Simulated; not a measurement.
Crystal: CaSi2.

```
CELL_PARAMETERS angstrom
1.91913 1.10801 5.27851
-1.91913 1.10801 5.27851
0.00000 -2.21602 5.27851
ATOMIC_POSITIONS crystal
Ca 0.00000 0.00000 0.00000
Si 0.19684 0.19684 0.19684
Si 0.80316 0.80316 0.80316
```

The cell is a database's computed one.

- Program: an electronic-structure code
- Task: relaxation of cell and atoms
- Functional: RPBE
- Potentials or basis: built-in PAW
- Cutoff: 420 eV (not typed: the program's choice for these potentials)
- k mesh: 8 × 8 × 8
- Occupations: fermi-dirac, width 0.05 eV
- Spin: no spin polarisation

At the start: volume 22.45 Å³/atom.

**Question.** How do energy, volume and symmetry change on relaxing?

**Answer.** It ends after 5 steps and the volume is 23.14 Å³/atom (+3.1 %); space group R-3m (No. 166, to 0.05 Å).

The path:
```
step  energy change (eV)  largest force (eV/Å)  volume (Å³)
   1              0.0000                0.1130        67.35
   2             -0.0114                0.1176        69.55
   3             -0.0126                0.0108        69.41
   4             -0.0127                0.0004        69.42
   5             -0.0129                0.0003        69.42
```

Final structure:
```
CELL_PARAMETERS angstrom
1.93806 1.11894 5.33516
-1.93806 1.11894 5.33516
0.00000 -2.23787 5.33516
ATOMIC_POSITIONS crystal
Ca 0.00000 0.00000 0.00000
Si 0.19696 0.19696 0.19696
Si 0.80304 0.80304 0.80304
```

Caveat: the plane-wave basis is chosen anew once the cell has moved, so the energies of steps on either side of that aren't comparable; the PAW data sets come from PBE, with cores solved anew for the run's functional, which leaves a small shift of forces and pressure.

Cost: the RPBE cell relaxation behind this (3 atoms in its input) needed 5 s on 2 threads of Intel Xeon 6975P-C (Granite Rapids), with a peak memory of 0.41 GiB. Launch command: `dft run input.yaml --threads 2 --pin off --max-ram 5632MiB --backend cpu --events-out ev --progress --plain --runs-dir out`. The host was shared with other jobs. The program was a development build.
